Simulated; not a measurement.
Input, command and steps of a relaxation.

```yaml
crystal:
  lattice:
    - [4.47168536, 0.0, 0.0]
    - [0.0, 4.47168536, 0.0]
    - [0.0, 0.0, 4.47168536]
  atoms:
    - { symbol: Al, position: [0.0, 0.0, 0.0] }
    - { symbol: Ga, position: [0.5, 0.5, 0.0] }
    - { symbol: Ga, position: [0.5, 0.0, 0.5] }
    - { symbol: Ga, position: [0.0, 0.5, 0.5] }
    - { symbol: "N", position: [0.75571442, 0.75571442, 0.24428558] }
    - { symbol: "N", position: [0.75571442, 0.24428558, 0.75571442] }
    - { symbol: "N", position: [0.24428558, 0.75571442, 0.75571442] }
    - { symbol: "N", position: [0.24428558, 0.24428558, 0.24428558] }
basis:
  ecutwfc: 420
kpoints:
  mp_grid: { grid: [4, 4, 4] }
hamiltonian:
  xc: pbe
scf:
  occupations: { method: gaussian, width: 0.1 }
  lower_state_search: "off"
output:
  forces: true
  stress: true
  eigenvalues: true
relax:
  adjacent_minimum: "off"
  f_tol: 0.04
  max_steps: 70
  cell: { stress_tol: 0.4 }
```

```bash
dft run input.yaml --threads 1 --pin off --max-ram 2560MiB --backend cpu --events-out ev --progress --plain --runs-dir out
```

Level of theory: DFT PBE, scalar-relativistic, plane waves, PAW.

Of 4 frames 4 are shown, positions in Å and forces in eV/Å; the SCF threshold varies from step to step. Steps run on the plane waves of an earlier cell, with a Pulay correction in the pressure. The basis is chosen afresh for the last frame, the zero of the energies, and at times for earlier ones too; energy and pressure step there, also at an unchanged geometry.

```xyz
8
Lattice="4.4717 0.0000 0.0000 0.0000 4.4717 0.0000 0.0000 0.0000 4.4717" Properties=species:S:1:pos:R:3:forces:R:3 pbc="T T T" step=1 free_energy_over_end_meV_per_atom=4.51 pressure_GPa=4.97
Al    0.0000    0.0000    0.0000    0.0000    0.0000    0.0000
Ga    2.2358    2.2358    0.0000    0.0000    0.0000    0.0000
Ga    2.2358    0.0000    2.2358    0.0000    0.0000    0.0000
Ga    0.0000    2.2358    2.2358    0.0000    0.0000    0.0000
N     3.3793    3.3793    1.0924    0.0035    0.0035   -0.0035
N     3.3793    1.0924    3.3793    0.0035   -0.0035    0.0035
N     1.0924    3.3793    3.3793   -0.0035    0.0035    0.0035
N     1.0924    1.0924    1.0924   -0.0035   -0.0035   -0.0035
8
Lattice="4.4941 0.0000 0.0000 0.0000 4.4941 0.0000 0.0000 0.0000 4.4941" Properties=species:S:1:pos:R:3:forces:R:3 pbc="T T T" step=2 free_energy_over_end_meV_per_atom=1.38 pressure_GPa=2.01
Al    0.0000    0.0000    0.0000    0.0000    0.0000    0.0000
Ga    2.2470    2.2470    0.0000    0.0000    0.0000    0.0000
Ga    2.2470    0.0000    2.2470    0.0000    0.0000    0.0000
Ga    0.0000    2.2470    2.2470    0.0000    0.0000    0.0000
N     3.3968    3.3968    1.0973   -0.0096   -0.0096    0.0096
N     3.3968    1.0973    3.3968   -0.0096    0.0096   -0.0096
N     1.0973    3.3968    3.3968    0.0096   -0.0096   -0.0096
N     1.0973    1.0973    1.0973    0.0096    0.0096    0.0096
8
Lattice="4.5095 0.0000 0.0000 0.0000 4.5095 0.0000 0.0000 0.0000 4.5095" Properties=species:S:1:pos:R:3:forces:R:3 pbc="T T T" step=3 free_energy_over_end_meV_per_atom=0.97 pressure_GPa=0.08
Al    0.0000    0.0000    0.0000    0.0000    0.0000    0.0000
Ga    2.2548    2.2548    0.0000    0.0000    0.0000    0.0000
Ga    2.2548    0.0000    2.2548    0.0000    0.0000    0.0000
Ga    0.0000    2.2548    2.2548    0.0000    0.0000    0.0000
N     3.4082    3.4082    1.1013   -0.0033   -0.0033    0.0033
N     3.4082    1.1013    3.4082   -0.0033    0.0033   -0.0033
N     1.1013    3.4082    3.4082    0.0033   -0.0033   -0.0033
N     1.1013    1.1013    1.1013    0.0033    0.0033    0.0033
8
Lattice="4.5095 0.0000 0.0000 0.0000 4.5095 0.0000 0.0000 0.0000 4.5095" Properties=species:S:1:pos:R:3:forces:R:3 pbc="T T T" step=4 free_energy_over_end_meV_per_atom=0.00 pressure_GPa=0.21
Al    0.0000    0.0000    0.0000    0.0000    0.0000    0.0000
Ga    2.2548    2.2548    0.0000    0.0000    0.0000    0.0000
Ga    2.2548    0.0000    2.2548    0.0000    0.0000    0.0000
Ga    0.0000    2.2548    2.2548    0.0000    0.0000    0.0000
N     3.4082    3.4082    1.1013   -0.0037   -0.0037    0.0037
N     3.4082    1.1013    3.4082   -0.0037    0.0037   -0.0037
N     1.1013    3.4082    3.4082    0.0037   -0.0037   -0.0037
N     1.1013    1.1013    1.1013    0.0037    0.0037    0.0037
```

Time: 25 s on 1 thread of Arm Neoverse N1, on a shared host, peak memory 0.33 GiB.

The k mesh is coarse.